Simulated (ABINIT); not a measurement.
# TaRu (P4/mmm) in ABINIT: further runs

The runs below take TaRu through relaxation of cell and atoms, with PBE, PBE+D3, PBE+D3(BJ), PBE+D4.

All numbers are computed with ABINIT 10.8.3 (patched build); they aren't measurements. Logs are shortened: lines on timing, memory, paths and dates and some standing lists are left out, and cuts for length are marked. The log counts tension as positive stress, the text compression.

## 1. The structure

It takes space group P4/mmm (No. 123, tetragonal). Conventional cell: a = 3.053 Å, b = 3.053 Å, c = 3.389 Å, α = 90.00°, β = 90.00°, γ = 90.00°. Ta (site symmetry 4/mmm) has 8 Ru at 2.74 Å and 4 Ta at 3.05 Å as nearest neighbours. Around Ru (site symmetry 4/mmm) lie 8 Ta at 2.74 Å and 4 Ru at 3.05 Å.

## 2. Relaxation of cell and atoms, PBE

run.py

```python
import json, os
import numpy as np
from ase.constraints import FixSymmetry
from ase.optimize import BFGS
from ase.filters import FrechetCellFilter
from ase.units import GPa
from ase.calculators.abinit import Abinit, AbinitProfile
from ase import Atoms

atoms = Atoms(['Ta', 'Ru'],
              cell=[[3.053, 0.0, 0.0], [0.0, 3.053, 0.0], [0.0, 0.0, 3.389]],
              scaled_positions=[[0.5, 0.5, 0.5], [0.0, 0.0, 0.0]],
              pbc=True)

profile = AbinitProfile(command='abinit', pp_paths=[os.path.abspath('pseudos')])
params = dict(
    pps='pawxml', xc='PBE',
    chksymtnons=0,
    tolsym=1e-05,
    ecut=517.0163,
    pawecutdg=1034.0327,
    pawxcdev=0,
    kptopt=1,
    ngkpt=[7, 7, 6],
    nshiftk=1,
    shiftk=[0.0, 0.0, 0.0],
    ixc=11,
    nband=19,
    occopt=3,
    tsmear=0.05,
    nstep=100,
    tolvrs=1e-09,
    prtwf=0,
    prtden=0,
    ecutsm=0.5,
)

atoms.calc = Abinit(profile=profile, directory='run', **params)
atoms.set_constraint(FixSymmetry(atoms, symprec=1e-4))
opt = BFGS(FrechetCellFilter(atoms), trajectory='opt.traj')
converged = opt.run(fmax=0.02, steps=30)
print('converged', converged)
print('cell (A)', np.round(atoms.cell[:], 5).tolist())
energy = atoms.get_potential_energy()
forces = atoms.get_forces()
stress = atoms.get_stress()
print(f'energy {energy:.6f} eV')
print('forces (eV/A)')
print(np.round(forces, 5))
print('stress (GPa, Voigt, tension positive)', np.round(stress / GPa, 4))
json.dump(dict(energy=energy, forces=forces.tolist(), stress=stress.tolist(), cell=atoms.cell.tolist(), frac=atoms.get_scaled_positions(wrap=False).tolist()), open('results.json', 'w'))
```

Potentials or basis: JTH PAW PBE v2.0.

Launch:

```bash
$ python run.py
```

The log of the run:

```text
Step          Energy          fmax
BFGS:    0    -4209.256068        0.328529
BFGS:    1    -4209.258678        0.171316
BFGS:    2    -4209.259640        0.091194
BFGS:    3    -4209.259607        0.083961
BFGS:    4    -4209.260221        0.025168
BFGS:    5    -4209.259963        0.004813
converged True
cell (A) [[3.07292, -0.0, 0.0], [0.0, 3.07292, -0.0], [-0.0, -0.0, 3.37882]]
energy -4209.259963 eV
forces (eV/A)
[[0. 0. 0.]
 [0. 0. 0.]]
stress (GPa, Voigt, tension positive) [ 0.0483  0.0483  0.0433 -0.     -0.     -0.    ]
```

abinit.in:

```text
chksymtnons 0
ecut 517.0163 eV
ecutsm 0.5
ixc 11
kptopt 1
natom 2
nband 19
ngkpt
7 7 6
nshiftk 1
nsppol 1
nstep 100
occopt 3
pawecutdg 1034.0327 eV
pawxcdev 0
prtden 0
prtwf 0
shiftk
0.0 0.0 0.0
tolsym 1e-05
tolvrs 1e-09
tsmear 0.05 eV
#Definition of the unit cell
acell
1.00000000000000 1.00000000000000 1.00000000000000 Angstrom
rprim
3.07292185106504 -0.00000000000000 0.00000000000000
0.00000000000000 3.07292185106504 -0.00000000000000
-0.00000000000000 -0.00000000000000 3.37881663929408
chkprim 0 # Allow non-primitive cells
#Definition of the atom types
ntypat 2
znucl 44 73
#Enumerate different atomic species
typat
 2 1
pseudos "./pseudos/Ru.GGA_PBE-JTH.xml,
./pseudos/Ta.GGA_PBE-JTH.xml"
#Definition of the atoms
xcart
2.90349035230639 2.90349035230639 3.19251903884328
-0.00000000000000 -0.00000000000000 -0.00000000000000
chkexit 1 # abinit.exit file in the running directory terminates after the current SCF
```

abinit.abo:

```text
.Version 10.8.3 of ABINIT
 Symmetries : space group P4/m m m (#123); Bravais tP (primitive tetrag.)
================================================================================
 Values of the parameters that define the memory need of the present run
     intxc =       0    ionmov =       0      iscf =      17    lmnmax =      18
     lnmax =       6     mgfft =      27  mpssoang =       3    mqgrid =    3001
     natom =       2  nloc_mem =       2    nspden =       1   nspinor =       1
    nsppol =       1      nsym =      16    n1xccc =       1    ntypat =       2
    occopt =       3   xclevel =       2
       mpw =         862          nfft =       15552          nkpt =          40
 PAW method is used; the additional fine FFT grid is defined by:
   mgfftf=        36    nfftf =     46656
================================================================================
================================================================================

--------------------------------------------------------------------------------
------------- Echo of variables that govern the present computation ------------
--------------------------------------------------------------------------------
 -outvars: echo values of preprocessed input variables --------
            acell      1.8897261259E+00  1.8897261259E+00  1.8897261259E+00 Bohr
              amu      1.01070000E+02  1.80947900E+02
          chkexit           1
          chkprim           0
      chksymtnons           0
             ecut      1.89999986E+01 Hartree
           ecutsm      5.00000000E-01 Hartree
              ixc          11
         kptrlatt        7    0    0      0    7    0      0    0    6
          kptrlen      3.83102285E+01
            natom           2
            nband          19
            ngfft          24      24      27
          ngfftdg          36      36      36
             nkpt          40
            nstep         100
             nsym          16
           ntypat           2
           occopt           3
        pawecutdg      3.80000008E+01 Hartree
         pawxcdev           0
           prtden           0
            prtwf           0
[... 176 lines left out ...]
   0.00000    0.00000    0.00000
 prteigrs : prtvol=0 or 1, do not print more k-points.

--- !EnergyTerms
iteration_state     : {dtset: 1, }
comment             : Components of total free energy in Hartree
kinetic             :  1.74641122361371E+01
hartree             :  2.35818107395104E+01
xc                  : -1.20528553599985E+01
Ewald energy        : -1.28406826471897E+02
psp_core            :  1.46903395169249E+01
local_psp           : -6.03473535991492E+01
PAW spherical_terms : -9.61618752652801E+00
internal            : -1.54686960465001E+02
'-kT*entropy'       : -4.90051369737125E-04
total_energy        : -1.54687450516370E+02
total_energy_eV     : -4.20925996340702E+03
...

--- !EnergyTermsDC
iteration_state     : {dtset: 1, }
comment             : '"Double-counting" decomposition of free energy'
band_energy         : -2.12498735175592E+01
Ewald energy        : -1.28406826471897E+02
psp_core            :  1.46903395169249E+01
xc_dc               : -2.65461125555897E+01
PAW spherical_terms :  6.82551341418600E+00
internal            : -1.54686959613935E+02
'-kT*entropy'       : -4.90051369737125E-04
total_energy_dc     : -1.54687449665305E+02
total_energy_dc_eV  : -4.20925994024835E+03
...

--- !EnergyTermsWithPAWCore
iteration_state     : {dtset: 1, }
comment             : 'Components of total free energy, including PAW core contributions'
Total energy        : -2.01360305887537E+04
Total energy DC     : -2.01360305879027E+04
Total energy (eV)   : -5.47929305811466E+05
Total energy DC (eV): -5.47929305788307E+05
...

 Cartesian components of stress tensor (hartree/bohr^3)
  sigma(1 1)=  1.64286760E-06  sigma(3 2)=  0.00000000E+00
  sigma(2 2)=  1.64286760E-06  sigma(3 1)=  0.00000000E+00
  sigma(3 3)=  1.47191307E-06  sigma(2 1)=  0.00000000E+00

-Cartesian components of stress tensor (GPa)         [Pressure= -4.6658E-02 GPa]
- sigma(1 1)=  4.83348335E-02  sigma(3 2)=  0.00000000E+00
- sigma(2 2)=  4.83348335E-02  sigma(3 1)=  0.00000000E+00
- sigma(3 3)=  4.33051775E-02  sigma(2 1)=  0.00000000E+00

== END DATASET(S) ==============================================================
================================================================================

 -outvars: echo values of variables after computation  --------
            acell      1.8897261259E+00  1.8897261259E+00  1.8897261259E+00 Bohr
           etotal     -1.5468744967E+02
            fcart     -0.0000000000E+00 -0.0000000000E+00 -0.0000000000E+00
                      -0.0000000000E+00 -0.0000000000E+00 -0.0000000000E+00
            rprim      3.0729218511E+00 -0.0000000000E+00  0.0000000000E+00
                       0.0000000000E+00  3.0729218511E+00 -0.0000000000E+00
                      -0.0000000000E+00 -0.0000000000E+00  3.3788166393E+00
           strten      1.6428675989E-06  1.6428675989E-06  1.4719130651E-06
                       0.0000000000E+00  0.0000000000E+00  0.0000000000E+00
           xangst      1.5364609255E+00  1.5364609255E+00  1.6894083196E+00
                      -5.7608760403E-11 -5.7608760403E-11 -6.3341000823E-11
             xred      4.9999999998E-01  4.9999999998E-01  4.9999999998E-01
                      -1.8747225994E-11 -1.8747225994E-11 -1.8746504349E-11
 Calculation completed.
```

It took 2.9 min on 1 thread of Arm Neoverse V1, shared host; peak memory 0.11 GiB.

What came out:

```yaml
Free_energy: -4209.2599 eV
Relaxed_volume: 15.95 Å³/atom
Relaxed_cell: a = 3.073 Å, b = 3.073 Å, c = 3.379 Å, α = 90.00°, β = 90.00°, γ = 90.00°
Space_group_after_relaxing_to_0.05_Å: P4/mmm (No. 123)
Energy_gained_by_relaxing: 1.9 meV/atom
Ionic_steps: 6
Pressure_after_relaxing: 0.0 GPa
Band_gap_on_the_k_mesh: none (metal or under the smearing width)
Valence_electrons_inside_the_program's_atomic_spheres: Ta 10.54; Ru 13.76
```

Step by step:
| step | energy change (eV) | largest force (eV/Å) | pressure (GPa) | volume (Å³) |
| --- | --- | --- | --- | --- |
| 1 | 0.0000 | 0.0000 | 2.62 | 31.59 |
| 2 | -0.0026 | 0.0000 | 1.16 | 31.76 |
| 3 | -0.0036 | 0.0000 | -0.18 | 31.93 |
| 4 | -0.0035 | 0.0000 | -0.27 | 31.94 |
| 5 | -0.0042 | 0.0000 | -0.18 | 31.92 |
| 6 | -0.0039 | 0.0000 | -0.05 | 31.91 |

Final structure:
```
Ta Ru
1.0
     3.07292    0.00000    0.00000
     0.00000    3.07292    0.00000
     0.00000    0.00000    3.37882
Ta Ru
1 1
Direct
  0.50000 0.50000 0.50000
  0.00000 0.00000 0.00000
```

Levels at points of the mesh, in eV from the Fermi level:
| k point | band 12 | band 13 | band 14 | band 15 | band 16 | band 17 |
| --- | --- | --- | --- | --- | --- | --- |
| (0.00, 0.00, 0.00) | -2.43 | -2.43 | -1.66 | 0.42 | 1.63 | 4.17 |
| (0.00, 0.00, 0.50) | -2.55 | -1.96 | -1.96 | -0.97 | 0.00 | 0.68 |

Caveat: the log and the count of SCF iterations are those of the last ABINIT call alone.

## 3. Relaxation of cell and atoms, PBE+D3

Changes to run.py since step 2:

```diff
@@ -6,2 +6,4 @@
 from ase.units import GPa
+from ase.calculators.mixing import SumCalculator
+from dftd3.ase import DFTD3
 from ase.calculators.abinit import Abinit, AbinitProfile
@@ -37,3 +39,3 @@
 
-atoms.calc = Abinit(profile=profile, directory='run', **params)
+atoms.calc = SumCalculator([Abinit(profile=profile, directory='run', **params), DFTD3(method='pbe', damping='d3zero')])
 atoms.set_constraint(FixSymmetry(atoms, symprec=1e-4))
```

Potentials or basis: JTH PAW PBE v2.0.

Launch:

```bash
$ python run.py
```

Run time: 2.3 min. Hardware: 1 thread of Arm Neoverse V1, shared host; peak memory 0.11 GiB.

The run converged. Its results:

- Free energy: -4210.4374 eV
- Relaxed volume: 15.50 Å³/atom
- Relaxed cell: a = 3.042 Å, b = 3.042 Å, c = 3.352 Å, α = 90.00°, β = 90.00°, γ = 90.00°
- Space group after relaxing (to 0.05 Å): P4/mmm (No. 123)
- Energy gained by relaxing: 4.7 meV/atom
- Ionic steps: 5
- Pressure after relaxing: 0.0 GPa
- Band gap on the k mesh: none (metal or under the smearing width)
- Valence electrons inside the program's atomic spheres: Ta 10.60; Ru 13.81
- Dispersion energy per atom: -0.599 eV

Step by step:
```
step  energy change (eV)  largest force (eV/Å)  pressure (GPa)  volume (Å³)
   1              0.0000                0.0000           -4.66        31.59
   2             -0.0068                0.0000           -2.20        31.28
   3             -0.0087                0.0000            0.12        31.00
   4             -0.0091                0.0000            0.11        31.00
   5             -0.0094                0.0000           -0.01        31.01
```

Final structure:
```cif
data_structure
_symmetry_space_group_name_H-M 'P 1'
_symmetry_Int_Tables_number 1
_cell_length_a 3.0417
_cell_length_b 3.0417
_cell_length_c 3.3517
_cell_angle_alpha 90.000
_cell_angle_beta 90.000
_cell_angle_gamma 90.000
_cell_volume 31.01
loop_
_atom_site_label
_atom_site_type_symbol
_atom_site_fract_x
_atom_site_fract_y
_atom_site_fract_z
_atom_site_occupancy
Ta1 Ta 0.50000 0.50000 0.50000 1
Ru1 Ru 0.00000 0.00000 0.00000 1
```

Levels at points of the mesh, in eV from the Fermi level:
| k point | band 11 | band 12 | band 13 | band 14 | band 15 | band 16 | band 17 | band 18 |
| --- | --- | --- | --- | --- | --- | --- | --- | --- |
| (0.00, 0.00, 0.00) | -5.89 | -2.53 | -2.53 | -1.69 | 0.42 | 1.70 | 4.33 | 4.44 |
| (0.00, 0.00, 0.50) | -4.08 | -2.68 | -2.01 | -2.01 | -0.99 | 0.02 | 0.70 | 0.70 |

Caveat: the log and the count of SCF iterations are those of the last ABINIT call alone; pairwise dispersion overbinds metals, which lowers pressure and volume.

(Continued in part 2 of 2.)
